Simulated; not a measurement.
# Al2Ru: the cost of one run

Program: an electronic-structure code. Level of theory: DFT PBE, scalar-relativistic, plane waves, PAW. These are calculated values, not measurements.

74 further runs of the same task are left out: 74 set aside as unsound or not needed.

### 1 The system as given

It takes space group Fddd (No. 70, orthorhombic). Conventional cell: a = 4.738 Å, b = 8.052 Å, c = 8.835 Å, α = 90.00°, β = 90.00°, γ = 90.00°. Al (site symmetry 2) has 5 Ru at 2.59 to 2.74 Å and 5 Al at 2.61 to 2.75 Å as nearest neighbours. Ru (site symmetry 222) is surrounded by 10 Al at 2.59 to 2.74 Å.

Coordinates:

```xyz
6
Lattice="0.0000 4.0259 4.4173 2.3688 0.0000 4.4173 2.3688 4.0259 0.0000" Properties=species:S:1:pos:R:3 pbc="T T T"
Al    1.1844    0.6362    2.2087
Al    1.1844    3.3898    2.2087
Al    2.3688    1.3768    4.4173
Al    2.3688    6.6751    4.4173
Ru    3.5531    6.0389    6.6260
Ru    2.3688    4.0259    4.4173
```

It goes back to an entry of the Materials Project, which need not be the stable form.

This cell was relaxed beforehand with the same method: volume 14.04 Å³/atom, gap on the mesh 0.09 eV.

### 2 Plan of the line

The energy is mapped over volume and the cell's shape.

First coordinate, volume per atom: 11 values from 12.919 to 15.165 Å³. Second coordinate, stretch along a over the lengths across it, relative to the relaxed cell: 11 values from 0.886 to 1.128.

Nothing else is relaxed (fractional coordinates fixed). Energies count from the relaxed crystal. Points are written as (first, second).

### 3 The run at (12.919 Å³, 1.000)

The input, input.yaml:

```yaml
crystal:
  lattice:
    - [0.0, 3.9156291283, 4.2963067005]
    - [2.3038453645, 0.0, 4.2963067005]
    - [2.3038453645, 3.9156291283, 0.0]
  atoms:
    - { symbol: Al, position: [0.0790113813, 0.4209886187, 0.0790113813] }
    - { symbol: Al, position: [0.4209886187, 0.0790113813, 0.4209886187] }
    - { symbol: Al, position: [0.1709886187, 0.8290113813, 0.1709886187] }
    - { symbol: Al, position: [0.8290113813, 0.1709886187, 0.8290113813] }
    - { symbol: Ru, position: [0.75, 0.75, 0.75] }
    - { symbol: Ru, position: [0.5, 0.5, 0.5] }
basis:
  ecutwfc: 420
kpoints:
  mp_grid: { grid: [10, 10, 10] }
hamiltonian:
  xc: pbe
  pseudopotentials: { kind: paw, paw: { folder: soft_1 } }
scf:
  occupations: { method: gaussian, width: 0.03 }
output:
  forces: true
  stress: true
  eigenvalues: true
```

Run with:

```
$ dft run input.yaml --threads 4 --pin off --max-ram 8192MiB --backend cpu --events-out ev --progress --plain --runs-dir out
```

Q: Estimate wall time and peak memory on 4 threads of Intel Xeon Platinum 8259CL at 2.50GHz (Skylake/Cascade Lake), shared host.

About 5 s, with a peak of 0.63 GiB.
